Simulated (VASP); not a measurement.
Runs of VASP 6.6.1 on Zr. The structure is cubic, space group Im-3m (No. 229). The conventional cell has a = 3.620 Å, b = 3.620 Å, c = 3.620 Å, α = 90.00°, β = 90.00°, γ = 90.00°. Zr (site symmetry m-3m) is surrounded by 8 Zr at 3.14 Å. This isn't the form of Zr at room conditions, which is hcp.

```csv
level,spin,k mesh,pressure (GPa)
SCAN,"SOC, no magnetisation",7 × 7 × 7,-2.2
r2SCAN,"SOC, no magnetisation",7 × 7 × 7,(b)
r2SCAN,off,10 × 10 × 10,-2.7
SCAN,off,10 × 10 × 10,-3.7
rSCAN,off,10 × 10 × 10,(a)
```

Alike in all rows: task band structure; potentials or basis VASP PAW PBE potentials, release 64 (Zr_sv); cell as given; cutoff (eV) 520; smearing fermi-dirac 0.05 eV.

Q: Estimate the missing entries.

A: (a) -3.2; (b) -0.9.

Caveats: the PAW data sets were made with another functional, which shifts forces and pressure a little.

Run times: 5 timed runs behind this needed 42 s to 3.9 min of wall time each (median 66 s), on one MPI rank of Intel Xeon 6975P-C (Granite Rapids). The hosts were shared with other jobs.
